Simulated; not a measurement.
Input and command of a calculation (plane waves; scalar-relativistic PAW potentials unless the input names others):

```yaml
crystal:
  lattice:
    - [8.3902637511, 0.0, 0.0]
    - [4.1951318755, 7.2661815529, 0.0]
    - [4.1951318755, 2.4220605176, 6.855971249]
  atoms:
    - { symbol: Pb, position: [0.5185157795, 0.5237789265, 0.4799982731] }
    - { symbol: Pb, position: [0.0320813729, 0.5093404371, 0.4651147487] }
    - { symbol: Pb, position: [0.5221581484, -0.0026166942, 0.4760196264] }
    - { symbol: Pb, position: [0.520975572, 0.5212717189, 0.9518687902] }
    - { symbol: Pb, position: [0.0310741343, 0.0104814238, 0.4636402713] }
    - { symbol: Pb, position: [0.0315611429, 0.5081068407, 0.965986083] }
    - { symbol: Pb, position: [0.5309025582, 0.0094736096, 0.9655929099] }
    - { symbol: Pb, position: [0.0301614325, 0.0113522399, 0.9672559644] }
    - { symbol: S, position: [-0.2227273884, 0.7601832767, 0.7157798384] }
    - { symbol: S, position: [0.7762854189, 0.263898172, 0.7159796551] }
    - { symbol: S, position: [0.7766026108, 0.7602099749, 0.2194290025] }
    - { symbol: S, position: [0.2772005227, 0.2603077762, 0.7188140597] }
    - { symbol: S, position: [0.2769401821, 0.76324939, 0.2160310686] }
    - { symbol: S, position: [0.7867845767, 0.2571506113, 0.2135398027] }
    - { symbol: S, position: [0.2778846643, 0.2602130243, 0.2157477221] }
basis:
  ecutwfc: 420
kpoints:
  mp_grid: { grid: [6, 6, 4] }
hamiltonian:
  xc: pbe
  dispersion: d3bj
  hubbard: { sites: [{ species: Pb, l: p, u_eff: 40.0 }] }
scf:
  occupations: { method: gaussian, width: 0.05 }
  max_iter: 100
output:
  forces: true
  eigenvalues: true
  stress: true
```

```bash
dft run input.yaml --threads 4 --pin off --max-ram 9216MiB --backend cpu --events-out ev --progress --plain --runs-dir out
```

Abridged log:
```
Basis set: ecut = 420 eV, 8099 PW (Γ), exchange–correlation on 120×120×120 points (8 copies of the dense FFT grid, shifted against one another)
Bands: 93, of which v1, the nominal top of the filled ones, is band 77 counted from 1 (76 counted from 0)
Symmetry: 1 space group operations
k-points: 76 of 144 (time reversal used)
SCF iter   1: F=—  HF=-101425.131358 eV  |F-HF|=—  |Δ(HF+E_count)|=         —  Δρ=7.09e-2  dr2=5.33e1  ethr=3.10e-3  ⟨swp⟩=14.8  Hψ=42044  notcnv=0  defer=12
SCF iter   2: F=—  HF=-101457.014435 eV  |F-HF|=—  |Δ(HF+E_count)|=    3.19e1  Δρ=3.93e-2  dr2=1.68e1  ethr=3.10e-3  ⟨swp⟩=7.6  Hψ=17211  notcnv=0  defer=626
SCF iter   3: F=—  HF=-101475.238697 eV  |F-HF|=—  |Δ(HF+E_count)|=    1.82e1  Δρ=1.17e-2  dr2=9.88e-1  ethr=3.10e-3  ⟨swp⟩=8.9  Hψ=20043  notcnv=0  defer=734
SCF iter   4: F=—  HF=-101475.187483 eV  |F-HF|=—  |Δ(HF+E_count)|=   5.12e-2  Δρ=3.33e-3  dr2=9.67e-2  ethr=6.42e-4  ⟨swp⟩=8.4  Hψ=17027  notcnv=0  defer=655
SCF iter   5: F=—  HF=-101475.183232 eV  |F-HF|=—  |Δ(HF+E_count)|=   4.25e-3  Δρ=1.43e-3  dr2=2.12e-2  ethr=6.28e-5  ⟨swp⟩=5.3  Hψ=17237  notcnv=0  defer=635
SCF iter   6: F=—  HF=-101475.183652 eV  |F-HF|=—  |Δ(HF+E_count)|=   4.20e-4  Δρ=6.13e-4  dr2=2.92e-3  ethr=1.38e-5  ⟨swp⟩=3.7  Hψ=10628  notcnv=0  defer=600
SCF iter   7: F=—  HF=-101475.183142 eV  |F-HF|=—  |Δ(HF+E_count)|=   5.10e-4  Δρ=1.32e-4  dr2=1.46e-4  ethr=1.90e-6  ⟨swp⟩=3.3  Hψ=11025  notcnv=0  defer=598
SCF iter   8: F=—  HF=-101475.183118 eV  |F-HF|=—  |Δ(HF+E_count)|=   2.40e-5  Δρ=6.28e-5  dr2=4.42e-5  ethr=9.50e-8  ⟨swp⟩=3.6  Hψ=14226  notcnv=0  defer=597
SCF iter   9: F=—  HF=-101475.183409 eV  |F-HF|=—  |Δ(HF+E_count)|=   2.91e-4  Δρ=1.75e-5  dr2=2.73e-6  ethr=2.87e-8  ⟨swp⟩=3.1  Hψ=12210  notcnv=0  defer=595
SCF iter  10: F=—  HF=-101475.183410 eV  |F-HF|=—  |Δ(HF+E_count)|=   6.98e-7  Δρ=4.66e-6  dr2=1.43e-7  ethr=1.77e-9  ⟨swp⟩=4.0  Hψ=14640  notcnv=0  defer=593
SCF iter  11: F=-101475.183410 eV  HF=-101475.183410 eV  |F-HF|=5.03e-9  |Δ(HF+E_count)|=   1.19e-8  Δρ=1.72e-6  dr2=2.82e-8  ethr=6.49e-11  ⟨swp⟩=35.5  Hψ=74720  notcnv=0
SCF 1 converged in 11 iterations: F = -101475.183410 eV  dr2 = 2.82e-8
SCF converged after 11 iterations
Free energy (F): -101475.183410 eV
Harris-Foulkes:  -101475.183410 eV  (|F-HF|=5.03e-9)
Internal energy: -101475.176292 eV  (E = F + TS)
E sigma→0 (E₀):  -101475.179851 eV
Entropy (-TS):   -0.007118 eV (-0.475 meV/atom)
Fermi energy:    13.238202 eV
  E_disp       = -4.999331  (pairwise vdW)
--- Forces (eV/Å), atoms counted from 1 ---
  atom   1  Pb    -0.46454639    -0.65892908    -0.52633282
  atom   2  Pb     0.01035533    -0.00744228    -0.00658763
  atom   3  Pb     0.24679830     0.69584913    -0.34182259
  atom   4  Pb     0.31130090    -0.07667705     0.81909825
  atom   5  Pb    -0.01224701     0.08063392     0.44052923
  atom   6  Pb    -0.06845783     0.44601895    -0.05268113
  atom   7  Pb     0.05759885    -0.02069038    -0.00902963
  atom   8  Pb    -0.37440499    -0.24969965    -0.18569797
  atom   9  S      0.17833818    -0.05469054    -0.02084037
  atom  10  S      0.12909943    -0.19907657    -0.03844478
  atom  11  S      0.11558394    -0.10725023    -0.15222197
  atom  12  S      0.18905321    -0.12040719    -0.25095693
  atom  13  S      0.19931247    -0.30283349    -0.02499273
  atom  14  S     -0.79816942     0.62487125     0.37868676
  atom  15  S      0.28037589    -0.04966714    -0.02870308
--- Stress (GPa, compression-positive) ---
       32.979951       0.056111       0.096223
        0.056111      32.996293       0.025373
        0.096223       0.025373      33.174642
  P = ⅓ Tr σ = 33.0503 GPa (330.503 kbar)
Occupation matrices written to <dir>
```

Q: What should be changed?

A: The fault is an enormous or negative U (hamiltonian.hubbard: not typed → {"sites": [{"species": "Pb", "l": "p", "u_eff": 40.0}]}, the first being the value of the sound run). Setting it back cures it. The run converged all the same, with an energy at zero smearing 6.8 eV/atom above the reference's (the Hamiltonian itself differs), pressure 33.05 GPa, largest force 1.082 eV/Å, no gap on the mesh, so convergence alone doesn't show that an input is right. A reference run on usual settings, whose relaxation ended at this geometry, converged, and the end of its own relaxation has pressure -1.24 GPa, largest force 0.006 eV/Å, no gap on the mesh (its cell was held, or driven to that pressure on purpose).